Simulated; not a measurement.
Runs of the program on InP. The structure is cubic, space group F-43m (No. 216). The conventional cell has a = 5.861 Å, b = 5.861 Å, c = 5.861 Å, α = 90.00°, β = 90.00°, γ = 90.00°. In (site symmetry -43m) has 4 P at 2.54 Å as nearest neighbours. P (site symmetry -43m) has 4 In at 2.54 Å as nearest neighbours.

| task | level | potentials or basis | spin | cell | k mesh | cutoff (eV) | smearing | gap on the mesh (eV) | pressure (GPa) | relaxed volume (Å³/atom) |
| --- | --- | --- | --- | --- | --- | --- | --- | --- | --- | --- |
| band structure | PBEsol | all-electron LAPW, relativistic spinors | SOC, no magnetisation | as given | 6 × 6 × 6 | 245 | fermi-dirac 0.05 eV | 0.58 | (c) | - |
| relaxation of cell and atoms | PBEsol+D4 | all-electron LAPW, scalar-relativistic | off | relaxed | 8 × 8 × 8 | - | fermi-dirac 0.05 eV | (a) | 0.0 | 24.95 |
| relaxation of cell and atoms | LDA | all-electron LAPW, scalar-relativistic | off | relaxed | 8 × 8 × 8 | - | fermi-dirac 0.05 eV | 0.57 | 0.0 | 24.73 |
| band structure | RPBE | all-electron LAPW, scalar-relativistic | off | as given | 8 × 8 × 8 | 244 | fermi-dirac 0.05 eV | 0.85 | 5.2 | - |
| band structure | LDA | all-electron LAPW, scalar-relativistic | off | as given | 8 × 8 × 8 | 245 | fermi-dirac 0.05 eV | 0.48 | -1.2 | - |
| single point | PBE | all-electron LAPW, scalar-relativistic | off | as given | 8 × 8 × 8 | 245 | gaussian 0.025 eV | 0.71 | 3.3 | - |
| band structure | r2SCAN | all-electron LAPW, scalar-relativistic | off | as given | 8 × 8 × 8 | 245 | fermi-dirac 0.05 eV | (b) | 1.7 | - |
| band structure | PBEsol | all-electron LAPW, scalar-relativistic | off | as given | 8 × 8 × 8 | 245 | fermi-dirac 0.05 eV | 0.61 | 0.6 | - |
| relaxation of cell and atoms | LDA | all-electron LAPW, scalar-relativistic | off | relaxed to 2 GPa | 8 × 8 × 8 | - | fermi-dirac 0.05 eV | 0.72 | 2.0 | - |
| band structure | PBE | all-electron LAPW, relativistic spinors | SOC, no magnetisation | as given | 6 × 6 × 6 | 245 | fermi-dirac 0.05 eV | 0.68 | 3.3 | - |
| relaxation of cell and atoms | PBEsol | all-electron LAPW, relativistic spinors | SOC, no magnetisation | relaxed | 6 × 6 × 6 | - | fermi-dirac 0.05 eV | 0.54 | 0.0 | 25.36 |

Alike in all rows: basis error allowed 0.001 eV/atom.

Problem. Estimate the missing entries.

Solution. (a) 0.66; (b) 1.16; (c) 0.5.

Caveats: spin-orbit coupling is left out, which moves the levels of the heavy elements (some runs).

A k mesh can miss the band edges, and rows without SOC leave out spin-orbit coupling on In.

Run times: 11 timed runs behind this (inputs of 2 atoms) took 10 to 87 s of wall time each (median 26 s), on one thread of various Arm Neoverse and Intel Xeon processors. Of these: PBE single point, 10 s; LDA band structure, 17 s; RPBE band structure, 17 s; PBEsol+D4 cell relaxation, 26 s; PBE band structure with spin-orbit coupling, 45 s; PBEsol band structure with spin-orbit coupling, 87 s. Launch command: `dft run input.yaml --threads 1 --pin off --max-ram 3072MiB --backend cpu --events-out ev --progress --plain --runs-dir out`. Each time covers all that its run computed. The hosts were shared with other jobs. The program was a development build.
